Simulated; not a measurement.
# SrZn2N2 — 87Sr NMR of the central transition

Cell: a Materials Project structure (computed, not necessarily an observed phase), atoms as given.

Space group C2/m (No. 12); a = 6.4012, b = 10.4060, c = 6.3244 Å, β = 90.02°.

| site | Wyckoff | site symmetry | x | y | z |
| --- | --- | --- | --- | --- | --- |
| Sr1 | 4h | 2 | 0.5000 | 0.1753 | 0.5000 |
| Sr3 | 2b | 2/m | 0.5000 | 0.0000 | 0.0000 |
| Zn4 | 8j | 1 | 0.3575 | 0.6624 | 0.1379 |
| Zn8 | 4i | m | 0.1314 | 0.0000 | 0.3507 |
| N10 | 8j | 1 | 0.1948 | 0.8326 | 0.1969 |
| N14 | 4i | m | 0.7614 | 0.0000 | 0.3217 |

One atom of each set is listed; the run and its k-mesh use a cell of 15 atoms with edges of 6.11, 6.11, 6.32 Å.

All values are calculated (DFT, PBE, plane waves and PAW, scalar-relativistic, 420 eV cutoff, Γ-centred 5×5×5 k-points, Fermi–Dirac smearing 0.02 eV), not measured.

87Sr has I = 9/2 and Q = 305.0 mb (Pyykkö 2018); at 28.2 T its Larmor frequency is ν₀ = 52.2 MHz. Only the quadrupole interaction is simulated: positions count from each site's isotropic chemical shift, and shift anisotropy, dipolar and J coupling are left out.

Simulated pattern of one Sr site (static powder, Gaussian broadening 8 kHz):

```tsv
offset (kHz)	height
-111.6	0
-106.0	5
-100.4	21
-94.9	32
-89.3	34
-83.8	35
-78.2	37
-72.7	38
-67.1	40
-61.6	42
-56.0	44
-50.5	46
-44.9	49
-39.3	52
-33.8	57
-28.2	62
-22.7	70
-17.1	83
-11.6	99
-6.0	97
-0.5	92
5.1	100
10.6	97
16.2	66
21.8	43
27.3	36
32.9	33
38.4	31
44.0	29
49.5	19
55.1	4
60.6	0
```

Q: Which |C_Q| and η does the pattern imply?

A: The pattern spans 153 kHz before broadening and its centre of gravity is at -20.6 kHz, which fixes P_Q; the places of the horns and steps fix η. That gives P_Q = 27.8 MHz, |C_Q| = 25.2 MHz and η = 0.81, the values that the calculation gives site Sr1 (6 N at 2.72–2.81 Å). The other sites have |C_Q| = 54.0 MHz. The sign of C_Q can't be read from the pattern.

Without spin–orbit coupling (the program notes it for Sr) the gradients can shift by some per cent, and by up to a factor of two, as the program warns. With a gap of 0.4 eV on this mesh, the gradients can still move by some per cent as the k-mesh gets denser.

The run took 81 s of wall time (81 s of CPU time) and 0.78 GiB at its peak, on 1 thread of Arm Neoverse V1 (aarch64; 8 cores open to the job, memory cap 3.0 GiB, no GPU), a shared host with a load of 0.3 a core.
